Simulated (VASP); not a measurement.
# MgAu (Pm-3m) in VASP: further runs, part 6 of 7

VASP 6.6.1. Earlier steps stand in the parts before.

## 85. Equation of state, LDA, 17.83 Å³/atom

Input file INCAR:

```
SYSTEM = MgAu
PREC = Accurate
ENCUT = 460
EDIFF = 1E-6
ISMEAR = 0
SIGMA = 0.05
LREAL = .False.
LASPH = .True.
NELM = 100
ALGO = Normal
ISIF = 2
LWAVE = .False.
LCHARG = .False.
ADDGRID = .False.
```

Input file KPOINTS:

```
Automatic mesh
0
Gamma
  15 15 15
  0 0 0
```

Input file POSCAR:

```
MgAu
1.0
    3.2912694254      0.0000000000      0.0000000000
    0.0000000000      3.2912694254      0.0000000000
    0.0000000000      0.0000000000      3.2912694254
Au Mg
1 1
Direct
    0.0000000000      0.0000000000      0.0000000000
    0.5000000000      0.5000000000      0.5000000000
```

Launch:

```bash
> cat potpaw_LDA.64/Au/POTCAR potpaw_LDA.64/Mg/POTCAR > POTCAR
> mpirun -np 1 vasp_std > vasp.out
```

It took 8.9 s on 1 thread of Intel Xeon Platinum 8488C (Sapphire Rapids), shared host; peak memory 0.16 GiB.

These settings aren't checked as converged: the numbers below hold their error.

What came out:

```yaml
Free_energy: -7.5709 eV
Pressure: -6.1 GPa
Band_gap_on_the_k_mesh: none (metal or under the smearing width)
```

## 86. Equation of state, LDA, 16.79 Å³/atom

Changes to INCAR since step 85:

```diff
@@ -5,3 +5,3 @@
 ISMEAR = 0
-SIGMA = 0.05
+SIGMA = 0.02
 LREAL = .False.
```

KPOINTS is that of step 85.

Input file POSCAR:

```
MgAu
1.0
    3.2260785573      0.0000000000      0.0000000000
    0.0000000000      3.2260785573      0.0000000000
    0.0000000000      0.0000000000      3.2260785573
Au Mg
1 1
Direct
    0.0000000000      0.0000000000      0.0000000000
    0.5000000000      0.5000000000      0.5000000000
```

Launch:

```bash
> cat potpaw_LDA.64/Au/POTCAR potpaw_LDA.64/Mg/POTCAR > POTCAR
> mpirun -np 1 vasp_std > vasp.out
```

It took 8.6 s on 1 thread of Intel Xeon Platinum 8488C (Sapphire Rapids), shared host; peak memory 0.16 GiB.

These settings aren't checked as converged: the numbers below hold their error.

Results:

```yaml
Free_energy: -7.6188 eV
Pressure: -1.0 GPa
Band_gap_on_the_k_mesh: none (metal or under the smearing width)
```

## 87. Equation of state, LDA, 17.83 Å³/atom

INCAR is that of step 86.

KPOINTS is that of step 86.

Input file POSCAR:

```
MgAu
1.0
    3.2912694254      0.0000000000      0.0000000000
    0.0000000000      3.2912694254      0.0000000000
    0.0000000000      0.0000000000      3.2912694254
Au Mg
1 1
Direct
    0.0000000000      0.0000000000      0.0000000000
    0.5000000000      0.5000000000      0.5000000000
```

Potentials or basis: VASP PAW LDA potentials, release 64 (Au, Mg).

Launch:

```bash
> cat potpaw_LDA.64/Au/POTCAR potpaw_LDA.64/Mg/POTCAR > POTCAR
> mpirun -np 1 vasp_std > vasp.out
```

Wall time 8.8 s (1 thread of Intel Xeon Platinum 8488C (Sapphire Rapids), shared host); peak memory 0.16 GiB.

The run converged, but some of its settings lie outside the range that counts as converged, so its numbers aren't taken as properties of the crystal.

Results:

| Property | Result |
| --- | --- |
| Free energy | -7.5704 eV |
| Pressure | -6.1 GPa |
| Band gap on the k mesh | none (metal or under the smearing width) |

## 88. Equation of state, LDA, 16.79 Å³/atom

Changes to INCAR since step 87:

```diff
@@ -4,4 +4,4 @@
 EDIFF = 1E-6
-ISMEAR = 0
-SIGMA = 0.02
+ISMEAR = -5
+SIGMA = 0.15
 LREAL = .False.
```

KPOINTS is that of step 87.

Input file POSCAR:

```
MgAu
1.0
    3.2260785573      0.0000000000      0.0000000000
    0.0000000000      3.2260785573      0.0000000000
    0.0000000000      0.0000000000      3.2260785573
Au Mg
1 1
Direct
    0.0000000000      0.0000000000      0.0000000000
    0.5000000000      0.5000000000      0.5000000000
```

Launch:

```bash
> cat potpaw_LDA.64/Au/POTCAR potpaw_LDA.64/Mg/POTCAR > POTCAR
> mpirun -np 1 vasp_std > vasp.out
```

Wall time 9.3 s (1 thread of Intel Xeon Platinum 8488C (Sapphire Rapids), shared host); peak memory 0.16 GiB.

The run converged, but some of its settings lie outside the range that counts as converged, so its numbers aren't taken as properties of the crystal.

What came out:

| Property | Result |
| --- | --- |
| Free energy | -7.6180 eV |
| Pressure | -1.0 GPa |
| Band gap on the k mesh | none (metal or under the smearing width) |

Caveat: tetrahedron occupations give inexact forces and stress in metals.

## 89. Equation of state, LDA, 17.83 Å³/atom

INCAR is that of step 88.

KPOINTS is that of step 88.

Input file POSCAR:

```
MgAu
1.0
    3.2912694254      0.0000000000      0.0000000000
    0.0000000000      3.2912694254      0.0000000000
    0.0000000000      0.0000000000      3.2912694254
Au Mg
1 1
Direct
    0.0000000000      0.0000000000      0.0000000000
    0.5000000000      0.5000000000      0.5000000000
```

Launch:

```bash
> cat potpaw_LDA.64/Au/POTCAR potpaw_LDA.64/Mg/POTCAR > POTCAR
> mpirun -np 1 vasp_std > vasp.out
```

It took 9.4 s on 1 thread of Intel Xeon Platinum 8488C (Sapphire Rapids), shared host; peak memory 0.16 GiB.

The run converged, but some of its settings lie outside the range that counts as converged, so its numbers aren't taken as properties of the crystal.

What came out:

| Property | Result |
| --- | --- |
| Free energy | -7.5703 eV |
| Pressure | -6.2 GPa |
| Band gap on the k mesh | none (metal or under the smearing width) |

Caveat: tetrahedron occupations give inexact forces and stress in metals.

## 90. Equation of state, LDA, 16.79 Å³/atom

Changes to INCAR since step 89:

```diff
@@ -4,3 +4,3 @@
 EDIFF = 1E-6
-ISMEAR = -5
+ISMEAR = 1
 SIGMA = 0.15
```

KPOINTS is that of step 89.

Input file POSCAR:

```
MgAu
1.0
    3.2260785573      0.0000000000      0.0000000000
    0.0000000000      3.2260785573      0.0000000000
    0.0000000000      0.0000000000      3.2260785573
Au Mg
1 1
Direct
    0.0000000000      0.0000000000      0.0000000000
    0.5000000000      0.5000000000      0.5000000000
```

Potentials or basis: VASP PAW LDA potentials, release 64 (Au, Mg).

Launch:

```bash
> cat potpaw_LDA.64/Au/POTCAR potpaw_LDA.64/Mg/POTCAR > POTCAR
> mpirun -np 1 vasp_std > vasp.out
```

Wall time 8.5 s (1 thread of Intel Xeon Platinum 8488C (Sapphire Rapids), shared host); peak memory 0.16 GiB.

The run converged, but some of its settings lie outside the range that counts as converged, so its numbers aren't taken as properties of the crystal.

Results:

| Item | Value |
| --- | --- |
| Free energy | -7.6188 eV |
| Pressure | -1.0 GPa |
| Band gap on the k mesh | none (metal or under the smearing width) |

## 91. Equation of state, LDA, 17.83 Å³/atom

INCAR is that of step 90.

KPOINTS is that of step 90.

Input file POSCAR:

```
MgAu
1.0
    3.2912694254      0.0000000000      0.0000000000
    0.0000000000      3.2912694254      0.0000000000
    0.0000000000      0.0000000000      3.2912694254
Au Mg
1 1
Direct
    0.0000000000      0.0000000000      0.0000000000
    0.5000000000      0.5000000000      0.5000000000
```

Launch:

```bash
> cat potpaw_LDA.64/Au/POTCAR potpaw_LDA.64/Mg/POTCAR > POTCAR
> mpirun -np 1 vasp_std > vasp.out
```

Wall time 8.8 s (1 thread of Intel Xeon Platinum 8488C (Sapphire Rapids), shared host); peak memory 0.16 GiB.

The run converged, but some of its settings lie outside the range that counts as converged, so its numbers aren't taken as properties of the crystal.

Results:

```
Free energy            : -7.5706 eV
Pressure               : -6.1 GPa
Band gap on the k mesh : none (metal or under the smearing width)
```

## 92. Equation of state, LDA, 16.79 Å³/atom

Changes to INCAR since step 91:

```diff
@@ -4,3 +4,3 @@
 EDIFF = 1E-6
-ISMEAR = 1
+ISMEAR = -1
 SIGMA = 0.15
```

KPOINTS is that of step 91.

Input file POSCAR:

```
MgAu
1.0
    3.2260785573      0.0000000000      0.0000000000
    0.0000000000      3.2260785573      0.0000000000
    0.0000000000      0.0000000000      3.2260785573
Au Mg
1 1
Direct
    0.0000000000      0.0000000000      0.0000000000
    0.5000000000      0.5000000000      0.5000000000
```

Launch:

```bash
> cat potpaw_LDA.64/Au/POTCAR potpaw_LDA.64/Mg/POTCAR > POTCAR
> mpirun -np 1 vasp_std > vasp.out
```

Wall time 8.8 s (1 thread of Intel Xeon Platinum 8488C (Sapphire Rapids), shared host); peak memory 0.16 GiB.

The run converged, but some of its settings lie outside the range that counts as converged, so its numbers aren't taken as properties of the crystal.

Results:

```
Free energy            : -7.6381 eV
Pressure               : -0.9 GPa
Band gap on the k mesh : none (metal or under the smearing width)
```

## 93. Equation of state, LDA, 17.83 Å³/atom

INCAR is that of step 92.

KPOINTS is that of step 92.

Input file POSCAR:

```
MgAu
1.0
    3.2912694254      0.0000000000      0.0000000000
    0.0000000000      3.2912694254      0.0000000000
    0.0000000000      0.0000000000      3.2912694254
Au Mg
1 1
Direct
    0.0000000000      0.0000000000      0.0000000000
    0.5000000000      0.5000000000      0.5000000000
```

Potentials or basis: VASP PAW LDA potentials, release 64 (Au, Mg).

Launch:

```bash
> cat potpaw_LDA.64/Au/POTCAR potpaw_LDA.64/Mg/POTCAR > POTCAR
> mpirun -np 1 vasp_std > vasp.out
```

It took 8.9 s on 1 thread of Intel Xeon Platinum 8488C (Sapphire Rapids), shared host; peak memory 0.16 GiB.

These settings aren't checked as converged: the numbers below hold their error.

Results:

| Property | Result |
| --- | --- |
| Free energy | -7.5913 eV |
| Pressure | -6.0 GPa |
| Band gap on the k mesh | none (metal or under the smearing width) |

## 94. Equation of state, LDA, 16.79 Å³/atom

Changes to INCAR since step 93:

```diff
@@ -2,5 +2,5 @@
 PREC = Accurate
-ENCUT = 460
+ENCUT = 520
 EDIFF = 1E-6
-ISMEAR = -1
+ISMEAR = 0
 SIGMA = 0.15
```

KPOINTS is that of step 93.

Input file POSCAR:

```
MgAu
1.0
    3.2260785573      0.0000000000      0.0000000000
    0.0000000000      3.2260785573      0.0000000000
    0.0000000000      0.0000000000      3.2260785573
Au Mg
1 1
Direct
    0.0000000000      0.0000000000      0.0000000000
    0.5000000000      0.5000000000      0.5000000000
```

Launch:

```bash
> cat potpaw_LDA.64/Au/POTCAR potpaw_LDA.64/Mg/POTCAR > POTCAR
> mpirun -np 1 vasp_std > vasp.out
```

Run time: 9 s. Hardware: 1 thread of Intel Xeon Platinum 8488C (Sapphire Rapids), shared host; peak memory 0.17 GiB.

The run converged, but some of its settings lie outside the range that counts as converged, so its numbers aren't taken as properties of the crystal.

What came out:

| Item | Value |
| --- | --- |
| Free energy | -7.6214 eV |
| Pressure | -1.0 GPa |
| Band gap on the k mesh | none (metal or under the smearing width) |

## 95. Equation of state, LDA, 17.83 Å³/atom

INCAR is that of step 94.

KPOINTS is that of step 94.

Input file POSCAR:

```
MgAu
1.0
    3.2912694254      0.0000000000      0.0000000000
    0.0000000000      3.2912694254      0.0000000000
    0.0000000000      0.0000000000      3.2912694254
Au Mg
1 1
Direct
    0.0000000000      0.0000000000      0.0000000000
    0.5000000000      0.5000000000      0.5000000000
```

Launch:

```bash
> cat potpaw_LDA.64/Au/POTCAR potpaw_LDA.64/Mg/POTCAR > POTCAR
> mpirun -np 1 vasp_std > vasp.out
```

Run time: 9.4 s. Hardware: 1 thread of Intel Xeon Platinum 8488C (Sapphire Rapids), shared host; peak memory 0.17 GiB.

These settings aren't checked as converged: the numbers below hold their error.

Results:

```yaml
Free_energy: -7.5736 eV
Pressure: -6.2 GPa
Band_gap_on_the_k_mesh: none (metal or under the smearing width)
```

## 96. Equation of state, LDA, 16.79 Å³/atom

Changes to INCAR since step 95:

```diff
@@ -1,3 +1,3 @@
 SYSTEM = MgAu
-PREC = Accurate
+PREC = Low
 ENCUT = 520
```

KPOINTS is that of step 95.

Input file POSCAR:

```
MgAu
1.0
    3.2260785573      0.0000000000      0.0000000000
    0.0000000000      3.2260785573      0.0000000000
    0.0000000000      0.0000000000      3.2260785573
Au Mg
1 1
Direct
    0.0000000000      0.0000000000      0.0000000000
    0.5000000000      0.5000000000      0.5000000000
```

Potentials or basis: VASP PAW LDA potentials, release 64 (Au, Mg).

Launch:

```bash
> cat potpaw_LDA.64/Au/POTCAR potpaw_LDA.64/Mg/POTCAR > POTCAR
> mpirun -np 1 vasp_std > vasp.out
```

Wall time 8 s (1 thread of Intel Xeon Platinum 8488C (Sapphire Rapids), shared host); peak memory 0.15 GiB.

The run converged, but some of its settings lie outside the range that counts as converged, so its numbers aren't taken as properties of the crystal.

What came out:

```
Free energy            : -7.6218 eV
Pressure               : -1.0 GPa
Band gap on the k mesh : none (metal or under the smearing width)
```

## 97. Equation of state, LDA, 17.83 Å³/atom

INCAR is that of step 96.

KPOINTS is that of step 96.

Input file POSCAR:

```
MgAu
1.0
    3.2912694254      0.0000000000      0.0000000000
    0.0000000000      3.2912694254      0.0000000000
    0.0000000000      0.0000000000      3.2912694254
Au Mg
1 1
Direct
    0.0000000000      0.0000000000      0.0000000000
    0.5000000000      0.5000000000      0.5000000000
```

Launch:

```bash
> cat potpaw_LDA.64/Au/POTCAR potpaw_LDA.64/Mg/POTCAR > POTCAR
> mpirun -np 1 vasp_std > vasp.out
```

Run time: 8.1 s. Hardware: 1 thread of Intel Xeon Platinum 8488C (Sapphire Rapids), shared host; peak memory 0.15 GiB.

These settings aren't checked as converged: the numbers below hold their error.

What came out:

```yaml
Free_energy: -7.5745 eV
Pressure: -6.1 GPa
Band_gap_on_the_k_mesh: none (metal or under the smearing width)
```

## 98. Equation of state, LDA, 16.79 Å³/atom

Changes to INCAR since step 97:

```diff
@@ -1,3 +1,3 @@
 SYSTEM = MgAu
-PREC = Low
+PREC = Normal
 ENCUT = 520
```

KPOINTS is that of step 97.

Input file POSCAR:

```
MgAu
1.0
    3.2260785573      0.0000000000      0.0000000000
    0.0000000000      3.2260785573      0.0000000000
    0.0000000000      0.0000000000      3.2260785573
Au Mg
1 1
Direct
    0.0000000000      0.0000000000      0.0000000000
    0.5000000000      0.5000000000      0.5000000000
```

Launch:

```bash
> cat potpaw_LDA.64/Au/POTCAR potpaw_LDA.64/Mg/POTCAR > POTCAR
> mpirun -np 1 vasp_std > vasp.out
```

Wall time 8.8 s (1 thread of Intel Xeon Platinum 8488C (Sapphire Rapids), shared host); peak memory 0.16 GiB.

These settings aren't checked as converged: the numbers below hold their error.

Results:

- Free energy: -7.6214 eV
- Pressure: -1.0 GPa
- Band gap on the k mesh: none (metal or under the smearing width)

## 99. Equation of state, LDA, 17.83 Å³/atom

INCAR is that of step 98.

KPOINTS is that of step 98.

Input file POSCAR:

```
MgAu
1.0
    3.2912694254      0.0000000000      0.0000000000
    0.0000000000      3.2912694254      0.0000000000
    0.0000000000      0.0000000000      3.2912694254
Au Mg
1 1
Direct
    0.0000000000      0.0000000000      0.0000000000
    0.5000000000      0.5000000000      0.5000000000
```

Potentials or basis: VASP PAW LDA potentials, release 64 (Au, Mg).

Launch:

```bash
> cat potpaw_LDA.64/Au/POTCAR potpaw_LDA.64/Mg/POTCAR > POTCAR
> mpirun -np 1 vasp_std > vasp.out
```

Wall time 8.2 s (1 thread of Intel Xeon Platinum 8488C (Sapphire Rapids), shared host); peak memory 0.16 GiB.

These settings aren't checked as converged: the numbers below hold their error.

Results:

```
Free energy            : -7.5736 eV
Pressure               : -6.2 GPa
Band gap on the k mesh : none (metal or under the smearing width)
```

## 100. Equation of state, LDA, 16.79 Å³/atom

Changes to INCAR since step 99:

```diff
@@ -1,3 +1,3 @@
 SYSTEM = MgAu
-PREC = Normal
+PREC = Accurate
 ENCUT = 520
@@ -6,3 +6,3 @@
 SIGMA = 0.15
-LREAL = .False.
+LREAL = Auto
 LASPH = .True.
```

KPOINTS is that of step 99.

Input file POSCAR:

```
MgAu
1.0
    3.2260785573      0.0000000000      0.0000000000
    0.0000000000      3.2260785573      0.0000000000
    0.0000000000      0.0000000000      3.2260785573
Au Mg
1 1
Direct
    0.0000000000      0.0000000000      0.0000000000
    0.5000000000      0.5000000000      0.5000000000
```

Launch:

```bash
> cat potpaw_LDA.64/Au/POTCAR potpaw_LDA.64/Mg/POTCAR > POTCAR
> mpirun -np 1 vasp_std > vasp.out
```

Run time: 16 s. Hardware: 1 thread of Intel Xeon Platinum 8488C (Sapphire Rapids), shared host; peak memory 0.14 GiB.

The run converged, but some of its settings lie outside the range that counts as converged, so its numbers aren't taken as properties of the crystal.

Results:

| Property | Result |
| --- | --- |
| Free energy | -7.6222 eV |
| Pressure | -1.0 GPa |
| Band gap on the k mesh | none (metal or under the smearing width) |

## 101. Equation of state, LDA, 17.83 Å³/atom

INCAR is that of step 100.

KPOINTS is that of step 100.

Input file POSCAR:

```
MgAu
1.0
    3.2912694254      0.0000000000      0.0000000000
    0.0000000000      3.2912694254      0.0000000000
    0.0000000000      0.0000000000      3.2912694254
Au Mg
1 1
Direct
    0.0000000000      0.0000000000      0.0000000000
    0.5000000000      0.5000000000      0.5000000000
```

Launch:

```bash
> cat potpaw_LDA.64/Au/POTCAR potpaw_LDA.64/Mg/POTCAR > POTCAR
> mpirun -np 1 vasp_std > vasp.out
```

It took 16 s on 1 thread of Intel Xeon Platinum 8488C (Sapphire Rapids), shared host; peak memory 0.15 GiB.

These settings aren't checked as converged: the numbers below hold their error.

What came out:

```yaml
Free_energy: -7.5744 eV
Pressure: -6.2 GPa
Band_gap_on_the_k_mesh: none (metal or under the smearing width)
```

## 102. Equation of state, LDA, 16.79 Å³/atom

Changes to INCAR since step 101:

```diff
@@ -3,6 +3,6 @@
 ENCUT = 520
-EDIFF = 1E-6
+EDIFF = 1E-4
 ISMEAR = 0
 SIGMA = 0.15
-LREAL = Auto
+LREAL = .False.
 LASPH = .True.
```

KPOINTS is that of step 101.

Input file POSCAR:

```
MgAu
1.0
    3.2260785573      0.0000000000      0.0000000000
    0.0000000000      3.2260785573      0.0000000000
    0.0000000000      0.0000000000      3.2260785573
Au Mg
1 1
Direct
    0.0000000000      0.0000000000      0.0000000000
    0.5000000000      0.5000000000      0.5000000000
```

Potentials or basis: VASP PAW LDA potentials, release 64 (Au, Mg).

Launch:

```bash
> cat potpaw_LDA.64/Au/POTCAR potpaw_LDA.64/Mg/POTCAR > POTCAR
> mpirun -np 1 vasp_std > vasp.out
```

Run time: 7.7 s. Hardware: 1 thread of Intel Xeon Platinum 8488C (Sapphire Rapids), shared host; peak memory 0.17 GiB.

These settings aren't checked as converged: the numbers below hold their error.

Results:

| Property | Result |
| --- | --- |
| Free energy | -7.6214 eV |
| Pressure | -1.2 GPa |
| Band gap on the k mesh | none (metal or under the smearing width) |

## 103. Equation of state, LDA, 17.83 Å³/atom

INCAR is that of step 102.

KPOINTS is that of step 102.

Input file POSCAR:

```
MgAu
1.0
    3.2912694254      0.0000000000      0.0000000000
    0.0000000000      3.2912694254      0.0000000000
    0.0000000000      0.0000000000      3.2912694254
Au Mg
1 1
Direct
    0.0000000000      0.0000000000      0.0000000000
    0.5000000000      0.5000000000      0.5000000000
```

Launch:

```bash
> cat potpaw_LDA.64/Au/POTCAR potpaw_LDA.64/Mg/POTCAR > POTCAR
> mpirun -np 1 vasp_std > vasp.out
```

It took 8.2 s on 1 thread of Intel Xeon Platinum 8488C (Sapphire Rapids), shared host; peak memory 0.17 GiB.

The run converged, but some of its settings lie outside the range that counts as converged, so its numbers aren't taken as properties of the crystal.

Results:

```
Free energy            : -7.5736 eV
Pressure               : -6.4 GPa
Band gap on the k mesh : none (metal or under the smearing width)
```

[end of part 6 of 7]
